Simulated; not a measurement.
# BAs: LAPW beside PAW

The same cell of BAs is computed with full-potential LAPW, frozen-core PAW and all-electron PAW on datasets made for the crystal, to set the results side by side.

Computed with an electronic-structure code (DFT PBE, scalar-relativistic, unless a step's input says otherwise).

**The experiment to reproduce.**

“Basic Physical Properties of Cubic Boron Arsenide”, 2019, arxiv:1911.11281 reports, for a bulk crystal of BAs at 300 K: band gap 1.82 eV (indirect).

The runs below are set against these values where they give the same quantity.

### Step 1. The starting structure

The structure is cubic, space group F-43m (No. 216). Conventional cell: a = 4.777 Å, b = 4.777 Å, c = 4.777 Å, α = 90.00°, β = 90.00°, γ = 90.00°. B (site symmetry -43m) is surrounded by 4 As at 2.07 Å. As (site symmetry -43m) has 4 B at 2.07 Å as nearest neighbours.

Structure file:

```cif
data_structure
_symmetry_space_group_name_H-M 'F-43m'
_symmetry_Int_Tables_number 216
_cell_length_a 4.7770
_cell_length_b 4.7770
_cell_length_c 4.7770
_cell_angle_alpha 90.000
_cell_angle_beta 90.000
_cell_angle_gamma 90.000
_cell_volume 109.01
loop_
_atom_site_label
_atom_site_type_symbol
_atom_site_symmetry_multiplicity
_atom_site_Wyckoff_symbol
_atom_site_fract_x
_atom_site_fract_y
_atom_site_fract_z
_atom_site_occupancy
B1 B 4 a 0.00000 0.00000 0.00000 1
As1 As 4 c 0.25000 0.25000 0.25000 1
```

The file gives the conventional cell by its symmetry; the runs use the cell typed in the input.

The structure is an experimental refinement, used without relaxation.

Atoms are numbered in the order of the input: B1, As2.

### Step 2. Full-potential LAPW

File input.yaml:

```yaml
crystal:
  lattice:
    - [0.0, 2.3885, 2.3885]
    - [2.3885, 0.0, 2.3885]
    - [2.3885, 2.3885, 0.0]
  atoms:
    - { symbol: B, position: [0.0, 0.0, 0.0] }
    - { symbol: As, position: [0.75, 0.75, 0.75] }
kpoints:
  mp_grid: { grid: [15, 15, 15] }
  band_path:
    path:
      - [0.0, 0.0, 0.0]
      - [-0.5, -0.5, 0.0]
      - [-0.375, -0.375, 0.25]
      - [-0.375, 0.0, 0.375]
      - [0.0, 0.0, 0.0]
      - [0.0, 0.0, 0.5]
      - [-0.5, -0.25, 0.25]
      - [-0.5, -0.5, 0.0]
    npoints: 8
scf:
  occupations: { method: fermi_dirac, width: 0.03 }
hamiltonian:
  xc: pbe
  pseudopotentials: { kind: all_electron, lapw: { basis_error: 0.00025 } }
output:
  forces: true
  stress: true
  eigenvalues: true
  populations: true
  dos: { projected: true, de: 0.2, e_range: [-14, 8] }
```

The program printed:

```text
B: projections on atomic orbitals take those of the free atom 1s2 2s2 2p1, of charge +0.00 (hamiltonian.pseudopotentials.projection_atoms)
As: projections on atomic orbitals take those of the free atom 1s2 2s2 2p6 3s2 3p6 3d10 4s2 4p3, of charge +0.00 (hamiltonian.pseudopotentials.projection_atoms)
LAPW: plane waves up to 9.898 Å⁻¹, error target 2.5e-4 eV per atom; small_component_spin mean_spin; B in spheres of 0.860 Å, 5 of its electrons in bands, Dirac shells []; As in spheres of 1.208 Å, 23 of its electrons in bands, Dirac shells []
Engine: dft
Pseudopotentials: kind: all_electron
Pseudopotential: B, LAPW, valence charge 5, Koelling and Harmon's equation, gaussian nucleus
Pseudopotential: As, LAPW, valence charge 23, Koelling and Harmon's equation, gaussian nucleus
Functional definition: PBE
  parameter kappa = 0.804
  parameter beta = 0.06672455060314922
  exchange = pbe_x(kappa = kappa, mu = beta*pi^2/3)
  correlation = pbe_c(beta = beta)
Crystal: 2 atoms, lattice volume = 27.252 Å³
Basis set: ecut = 373.2505550600447 eV, 459 PW (Γ), exchange–correlation at level 2
Bands: 18, of which v1, the nominal top of the filled ones, is band 14 counted from 1 (13 counted from 0)
Symmetry: 24 space group operations
Space group: F-43m (ITA 216), of the structure as read, at distance tolerance 3.0e-5 Å
k-points: 120 of 3375 (time reversal used)
Non-local potential: B, projectors of the file, none
Non-local potential: As, projectors of the file, none
Initial density: superposition of atomic densities (chi_scale 0.1, normalization cell, long waves kept (reshape's long-wave potential 0.00 eV rms))
Initial wavefunctions: plane waves of lowest kinetic energy (no species holds an atomic orbital)
Functional: x = pbe(κ = 0.804, μ = 0.2195149727645171), c = pbe(β = 0.06672455060314922)
iter 1 solved again at ethr=6.55e-3 eV; its pass at ethr=1.00e-1 eV (dr2=1.83e0 eV) is discarded
SCF iter   1: F=—  HF=-62200.787420 eV  |F-HF|=—  |Δ(HF+E_count)|=         —  Δρ=7.15e-2  dr2=1.84e0  ethr=6.55e-3  ⟨swp⟩=2.0  Hψ=14337  notcnv=0
preconditioner: auto → none  [insulator: Δε(μ)=1.734 eV  Ē_g=12.439 eV  σ=0.030 eV  W_gap=1.00  n_scr=14 (ndim 8)  ℏωp=20.1 eV  f_vac=0.000  D(μ)=0.00/eV (n_scr^D=0)  ε∞_Penn≈3.6]
iter 2 solved again at ethr=5.21e-4 eV; its pass at ethr=6.55e-3 eV (dr2=1.46e-1 eV) is discarded
SCF iter   2: F=—  HF=-62200.207775 eV  |F-HF|=—  |Δ(HF+E_count)|=   5.80e-1  Δρ=2.38e-2  dr2=1.46e-1  ethr=5.21e-4  ⟨swp⟩=2.0  Hψ=11366  notcnv=0
SCF iter   3: F=—  HF=-62200.170787 eV  |F-HF|=—  |Δ(HF+E_count)|=   3.70e-2  Δρ=1.02e-2  dr2=2.31e-2  ethr=5.20e-4  ⟨swp⟩=2.1  Hψ=6143  notcnv=0
SCF iter   4: F=—  HF=-62200.169284 eV  |F-HF|=—  |Δ(HF+E_count)|=         —  Δρ=2.87e-3  dr2=1.96e-3  ethr=8.26e-5  ⟨swp⟩=2.0  Hψ=6120  notcnv=0
the basis was enlarged: its passes take 264.3 KiB over the memory plan, 1 of 1 planned eigensolver slots
SCF iter   5: F=—  HF=-62200.168472 eV  |F-HF|=—  |Δ(HF+E_count)|=   8.12e-4  Δρ=5.58e-4  dr2=5.61e-5  ethr=6.99e-6  ⟨swp⟩=2.5  Hψ=5775  notcnv=0
SCF iter   6: F=—  HF=-62200.168515 eV  |F-HF|=—  |Δ(HF+E_count)|=   4.29e-5  Δρ=7.67e-5  dr2=1.14e-6  ethr=2.00e-7  ⟨swp⟩=3.0  Hψ=6025  notcnv=0
SCF iter   7: F=-62200.168517 eV  HF=-62200.168517 eV  |F-HF|=1.49e-8  |Δ(HF+E_count)|=   1.68e-6  Δρ=6.62e-6  dr2=1.02e-8  ethr=4.07e-9  ⟨swp⟩=3.0  Hψ=6083  notcnv=0
SCF 1 converged in 7 iterations: F = -62200.168517 eV  dr2 = 1.02e-8
NSCF: frozen V_eff on 57 k-points
SCF converged after 7 iterations
Free energy (F): -62200.168517 eV
Harris-Foulkes:  -62200.168517 eV  (|F-HF|=1.49e-8)
Internal energy: -62200.168517 eV  (E = F + TS)
E sigma→0 (E₀):  -62200.168517 eV
Fermi energy:    12.307569 eV
--- Per-component energies (eV) ---
  E_band       = -1573.270807
  E_kinetic    = 63570.661229
  E_xc         = -2393.729372
  E_electrostatic = -123377.100374  (all electrons and nuclei)
  E_smearing   = -0.000000  (= −TS)
  E_closure    = 0.000000  (closes the sum)
  E_atoms      = -62188.745975  (free atoms, spherical and without spin; not in F)
  Σ components = -62200.168517   (vs F -62200.168517, Δ=0.00e0)
  Basis errors (estimates in eV, not in F): energy 1.4e-4 per atom: plane waves 1.3e-4 (7.6e-5 summed), levels above the bands 3.0e-131, relativity 9.8e-9, radial functions 8.5e-6, core shells 1.5e-11; eigenvalues (radial functions only) 4.5e-7; not estimated: angular momenta, meshes, grids; target (lapw.basis_error) 2.5e-4; muffin-tin radii B 0.860 Å, As 1.208 Å
--- Forces (eV/Å), atoms counted from 1 ---
  atom   1  B     -0.00000000     0.00000000     0.00000000
  atom   2  As     0.00000000    -0.00000000     0.00000000
  max |Σ_I F_I| component: 3.24e-17 eV/Å
--- Stress (GPa, compression-positive) ---
        2.731706       0.000000       0.000000
        0.000000       2.731706       0.000000
        0.000000       0.000000       2.731706
  P = ⅓ Tr σ = 2.7317 GPa (27.317 kbar)
--- Band table (eV; the first three rows and the last of 120) ---
  k-point 0: bands = ["-173.6634", "-162.0339", "-117.0371", "-117.0371", "-117.0371", "-24.1020", "-24.1020", "-24.1020", "-24.0800", "-24.0800", "-3.6739", "11.7241", "11.7241", "11.7241", "15.0084", "15.0084", "15.0084", "16.4088"]
  k-point 1: bands = ["-173.6634", "-162.0339", "-117.0371", "-117.0371", "-117.0371", "-24.1018", "-24.1016", "-24.1016", "-24.0800", "-24.0800", "-3.6008", "11.0139", "11.5791", "11.5791", "15.1399", "15.1994", "15.1994", "16.8183"]
  k-point 2: bands = ["-173.6634", "-162.0339", "-117.0371", "-117.0371", "-117.0371", "-24.1014", "-24.1007", "-24.1007", "-24.0799", "-24.0799", "-3.3831", "9.5662", "11.2392", "11.2392", "15.1091", "15.6478", "15.6478", "17.8253"]
  k-point 119: bands = ["-173.6634", "-162.0339", "-117.0371", "-117.0371", "-117.0371", "-24.0988", "-24.0945", "-24.0866", "-24.0826", "-24.0769", "0.6150", "3.6905", "6.0828", "6.8220", "16.5614", "17.7349", "18.6311", "19.1604"]
--- Löwdin populations: 2 sites ---
  site symbol       q [e]
     0      B      5.6070
     1     As     32.3548
  spilling = 0.001004 (of n_electrons = 38.000000)
```

Run time: 37 s. Hardware: 1 thread, shared host.

This run gives: pressure 2.73 GPa; gap 1.19 eV.

At the corners of the path (eV, zero at the valence-band top):

```tsv
point	band 11	band 12	band 13	band 14	band 15	band 16	band 17
Γ	-15.40	0.00	0.00	0.00	3.28	3.28	3.28
X	-11.22	-8.52	-4.07	-4.07	1.44	1.45	11.40
U	-11.26	-8.13	-5.94	-3.48	2.05	5.56	9.24
K	-11.26	-8.13	-5.94	-3.48	2.05	5.56	9.24
Γ	-15.40	0.00	0.00	0.00	3.28	3.28	3.28
L	-12.53	-8.78	-1.82	-1.82	2.70	4.80	4.80
W	-11.06	-8.05	-5.48	-5.19	5.27	5.95	6.82
X	-11.22	-8.52	-4.07	-4.07	1.44	1.45	11.40
```

States per cell in windows of 1 eV (zero at the valence-band top; grid of 0.20 eV, so sharp peaks spill over the borders):

```tsv
from	to	total	As 4p	B 2p	B 2s	As 4s
-10	-9	0.00	0.00	0.00	0.00	0.00
-9	-8	0.64	0.33	0.08	0.21	0.02
-8	-7	0.63	0.30	0.10	0.17	0.05
-7	-6	0.30	0.14	0.07	0.06	0.04
-6	-5	0.78	0.39	0.29	0.06	0.03
-5	-4	0.96	0.47	0.40	0.05	0.03
-4	-3	1.10	0.54	0.49	0.04	0.02
-3	-2	0.97	0.47	0.46	0.02	0.01
-2	-1	0.50	0.23	0.25	0.01	0.00
-1	0	0.13	0.06	0.07	0.00	0.00
0	1	0.00	0.00	0.00	0.00	0.00
1	2	0.21	0.05	0.07	0.04	0.03
2	3	0.67	0.15	0.24	0.11	0.08
3	4	1.32	0.27	0.51	0.18	0.18
4	5	1.08	0.37	0.35	0.11	0.07
5	6	1.15	0.37	0.38	0.11	0.09
```

### Step 3. Frozen-core PAW

input.yaml: that of step 2 with these lines changed.

```diff
@@ -25,3 +25,3 @@
   xc: pbe
-  pseudopotentials: { kind: all_electron, lapw: { basis_error: 0.00025 } }
+  pseudopotentials: { kind: paw }
 output:
@@ -30,3 +30,5 @@
   eigenvalues: true
+  efg: { contact_densities: true }
   populations: true
+  bader: true
   dos: { projected: true, de: 0.2, e_range: [-14, 8] }
```

The program printed, cut to the lines that bear on the results:

```text
[...]
Pseudopotentials: kind: paw
Pseudopotential: B, paw, valence charge 3, recommended cutoff 420 eV (normal)
Pseudopotential: As, paw, valence charge 15, recommended cutoff 420 eV (normal)
[... 1 set-up line as earlier in the session ...]
[...]
Crystal: 2 atoms, lattice volume = 27.252 Å³
Basis set: ecut = 420 eV, 531 PW (Γ), exchange–correlation on 48×48×48 points (8 copies of the dense FFT grid, shifted against one another)
Bands: 13, of which v1, the nominal top of the filled ones, is band 9 counted from 1 (8 counted from 0)
[... 2 set-up lines as earlier in the session ...]
k-points: 120 of 3375 (time reversal used)
[...]
SCF iter   1: F=—  HF=-5012.100510 eV  |F-HF|=—  |Δ(HF+E_count)|=         —  Δρ=7.98e-4  dr2=1.03e-4  ethr=1.77e-3  ⟨swp⟩=5.9  Hψ=8780  notcnv=0
[...]
  P = ⅓ Tr σ = 2.7710 GPa (27.710 kbar)
--- PAW observables at the nuclei: V_zz in 10²¹ V/m², potentials from the cell's mean, atoms counted from 1 ---
  atom   1  B  V_zz =    -0.000000   η = 0.0000   by run symmetry: forbidden
            electrostatic potential = -326.801858 V   contact ρ = 486.289883 e/Å³
  atom   2  As V_zz =    +0.000000   η = 0.0000   by run symmetry: forbidden
            electrostatic potential = -4516.290910 V   contact ρ = 235480.811645 e/Å³
--- Band table (eV; the first three rows and the last of 120) ---
  k-point 0: bands = ["-24.6855", "-24.6855", "-24.6855", "-24.6632", "-24.6632", "-4.2777", "11.1256", "11.1256", "11.1256", "14.4066", "14.4066", "14.4066", "15.7991"]
[...]
--- Löwdin populations: 2 sites ---
  site symbol       q [e]
     0      B      3.5943
     1     As     14.3678
  spilling = 0.002106 (of n_electrons = 18.000000)
--- Bader charges: 2 sites ---
  site symbol  charge [e]  shift [e]
     0      B      0.1258     0.0154
     1     As     -0.1258     0.0154
  estimated error of the sums over rays = 3.7e-4 e
```

It took 24 s on 1 thread, shared host.

In short: pressure 2.77 GPa; gap 1.18 eV.

```tsv
atom	Bader charge (e)	basin volume (Å³)
B1	+0.13	8.95
As2	-0.13	18.30
```

### Step 4. All-electron PAW on datasets made for the crystal

input.yaml: that of step 3 with these lines changed.

```diff
@@ -25,3 +25,3 @@
   xc: pbe
-  pseudopotentials: { kind: paw }
+  pseudopotentials: { kind: all_electron, datasets: crystal }
 output:
@@ -31,4 +31 @@
   efg: { contact_densities: true }
-  populations: true
-  bader: true
-  dos: { projected: true, de: 0.2, e_range: [-14, 8] }
```

The program printed, cut to the lines that bear on the results:

```text
[...]
[... 1 set-up line as earlier in the session ...]
Pseudopotential: B, paw, valence charge 3, recommended cutoff 260 eV (normal), Koelling and Harmon's equation, gaussian nucleus
Pseudopotential: As, paw, valence charge 15, recommended cutoff 260 eV (normal), Koelling and Harmon's equation, gaussian nucleus
[... 1 set-up line as earlier in the session ...]
[...]
Crystal: 2 atoms, lattice volume = 27.252 Å³
Basis set: ecut = 260 eV, 259 PW (Γ), exchange–correlation on 40×40×40 points (8 copies of the dense FFT grid, shifted against one another)
Bands: 8, of which v1, the nominal top of the filled ones, is band 4 counted from 1 (3 counted from 0)
[... 2 set-up lines as earlier in the session ...]
k-points: 120 of 3375 (time reversal used)
[...]
--- Forces (eV/Å), atoms counted from 1 ---
  atom   1  B     -0.00000000     0.00000000     0.00000000
  atom   2  As     0.00000000     0.00000000    -0.00000000
[...]
--- Stress (GPa, compression-positive) ---
        2.731111      -0.000000       0.000000
       -0.000000       2.731111       0.000000
       -0.000000       0.000000       2.731111
  P = ⅓ Tr σ = 2.7311 GPa (27.311 kbar)
  It holds what live shells' own plane waves past their cutoff add
--- PAW observables at the nuclei: V_zz in 10²¹ V/m², potentials from the cell's mean, atoms counted from 1 ---
  atom   1  B  V_zz =    -0.000000   η = 0.0000   by run symmetry: forbidden
            electrostatic potential = -326.867483 V   contact ρ = 486.312144 e/Å³
  atom   2  As V_zz =    +0.000000   η = 0.0000   by run symmetry: forbidden
            electrostatic potential = -4516.176985 V   contact ρ = 235552.118404 e/Å³
--- Band table (eV; the first three rows and the last of 120) ---
  k-point 0: bands = ["-3.6739", "11.7241", "11.7241", "11.7241", "15.0084", "15.0084"]
[...]
```

Run time: 11 s. Hardware: 1 thread, shared host.

Read from it: pressure 2.73 GPa; gap 1.19 eV.

```tsv
atom	contact density (e/Å³)
B1	486.3121
As2	235552.1
```

### Step 5. The methods compared

Highest filled and lowest empty level at the labelled points (eV from each run's valence-band top):

```tsv
point	LAPW top	LAPW bottom	PAW top	PAW bottom	crystal datasets top	crystal datasets bottom
Γ	0.00	3.28	0.00	3.28	0.00	3.28
X	-4.07	1.44	-4.07	1.44	-4.07	1.44
U	-3.48	2.05	-3.48	2.05	-3.48	2.05
K	-3.48	2.05	-3.48	2.05	-3.48	2.05
Γ	0.00	3.28	0.00	3.28	0.00	3.28
L	-1.82	2.70	-1.82	2.69	-1.82	2.70
W	-5.19	5.27	-5.19	5.27	-5.19	5.27
X	-4.07	1.44	-4.07	1.44	-4.07	1.44
```

```
          method  pressure (GPa)  gap (eV)  SCF cycles, all passes
            LAPW            2.73      1.19                       7
             PAW            2.77      1.18                       6
crystal datasets            2.73      1.19                       7
```

### Step 6. What came out

```
           quantity                                           value
           pressure  LAPW 2.73, PAW 2.77, crystal datasets 2.73 GPa
         gap (LAPW)                                         1.19 eV
Bader charges (PAW)                           B1 +0.13, As2 -0.13 e
```

**Reading.** The pressure of 2.7 GPa pushes the cell to expand, with the atoms held in place. The gap is 1.19 eV. It is the Kohn-Sham gap of a semilocal functional, which mostly lies below the gap found in experiment. A measured gap of BAs is 1.82 eV (indirect; 300 K; “Basic Physical Properties of Cubic Boron Arsenide”, 2019, arxiv:1911.11281); the calculated 1.19 eV misses it by -34.8 %. Semilocal functionals fall short of gaps. The calculation has no temperature and no excitons, and leaves out spin-orbit coupling. B 2p states make 52 % of the projected weight in the top eV of the valence band. The projection holds only the free atom's occupied shells (B 2s, B 2p, As 4s, As 4p in this range). PAW lies +0.04 GPa from LAPW in pressure and less than 0.01 eV in the gap. The price, with the outputs that each input asks for: 37 s for LAPW against 24 s for PAW, about 1.6 to one.
